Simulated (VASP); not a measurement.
# Assorted systems: G0W0

PBE, GW, VASP 6.6.1. GW scheme: G0W0; Iterations: 1; Empty bands, in units of the plane waves under the response cutoff: 1. Cutoff, mesh and other numerical settings are chosen for each system.

| System | Space group | k mesh | Response cutoff (eV) | Quasiparticle gap on the mesh (eV) | Gap of the starting point on the mesh (eV) | Quasiparticle gap at the zone centre (eV) | Starting gap at the zone centre (eV) |
|---|---|---|---|---|---|---|---|
| C | Fd-3m | 4 × 4 × 4 | 200 | 5.84 | 4.43 | 7.30 | 5.58 |
| BN | R3m | 4 × 4 × 4 | 200 | 6.56 | 4.84 | 8.01 | 6.46 |
| BN | P6_3mc | 3 × 3 × 2 | 200 | 6.68 | 5.15 | 10.39 | 8.28 |
| AlN | P6_3mc | 3 × 3 × 2 | 160 | 5.76 | 4.20 | 5.76 | 4.20 |
| GaN | P6_3mc | 3 × 3 × 2 | 160 | 3.02 | 1.94 | 3.02 | 1.94 |
| Li₂O | Fm-3m | 3 × 3 × 3 | 200 | 7.54 | 5.10 | 7.54 | 5.10 |
| SnO₂ | R-3m | 3 × 3 × 3 | 160 | 3.33 | 1.94 | 3.39 | 2.02 |
| HfO₂ | Fm-3m | 3 × 3 × 3 | 200 | 5.99 | 4.41 | 5.99 | 4.41 |
| LiF | P6_3mc | 3 × 3 × 2 | 160 | 12.20 | 7.90 | 12.20 | 7.90 |

Over these 9 rows, quasiparticle gap at the zone centre rises as gap of the starting point on the mesh rises (rank correlation 0.98).

Limits: The gaps are those between levels on the mesh, so band edges that lie off it aren't seen; spin-orbit coupling is left out, which matters most with heavy elements; not each row is the stable structure of its compound or element; with meshes this small the screening of crystals with small gaps comes out far too strong, so their corrections aren't converged.

## Input for BN (R3m)

INCAR.step1:
```
SYSTEM = BN
PREC = Accurate
ENCUT = 500
ISMEAR = 0
SIGMA = 0.05
LASPH = .TRUE.
LREAL = .FALSE.
GGA = PE
ALGO = Normal
EDIFF = 1E-8
NELM = 150
LWAVE = .TRUE.
LCHARG = .FALSE.
KPAR = 4
```

INCAR.step2, as INCAR.step1 but for:
```
- ALGO = Normal
- NELM = 150
+ ALGO = Exact
+ NELM = 1
+ ISTART = 1
+ NBANDS = 120
+ LOPTICS = .TRUE.
```

INCAR.step3:
```
SYSTEM = BN
PREC = Accurate
ENCUT = 500
ISMEAR = 0
SIGMA = 0.05
LASPH = .TRUE.
LREAL = .FALSE.
GGA = PE
ALGO = EVGW0
NBANDS = 120
NBANDSGW = 8
ENCUTGW = 200
NOMEGA = 48
PRECFOCK = Fast
ISTART = 1
LWAVE = .FALSE.
LCHARG = .FALSE.
NELMGW = 1
KPAR = 4
```

KPOINTS:
```
k-points
0
Gamma
  4 4 4
```

POSCAR:
```
BN
1.0
    1.2511217832      0.7223354983      3.3729344033
   -1.2511217832      0.7223354983      3.3729344033
    0.0000000000     -1.4446709966      3.3729344033
N B
1 1
Direct
    0.6672382000      0.6672382000      0.6672382000
    0.0003288000      0.0003288000      0.0003288000
```

Commands (each step's output is kept before the next begins):
```
cat potpaw_PBE.64/N_GW/POTCAR potpaw_PBE.64/B_GW/POTCAR > POTCAR
cp INCAR.step1 INCAR
mpirun -np 4 vasp_std > vasp.out
cp INCAR.step2 INCAR
mpirun -np 4 vasp_std > vasp.out
cp INCAR.step3 INCAR
mpirun -np 4 vasp_std > vasp.out
```

Run times: 9 timed runs behind this (inputs of 2 to 4 atoms) took 7.2 s to 1.8 min of wall time each (median 17 s), on 4 MPI ranks of various AMD EPYC and Intel Xeon processors. The hosts were shared with other jobs.
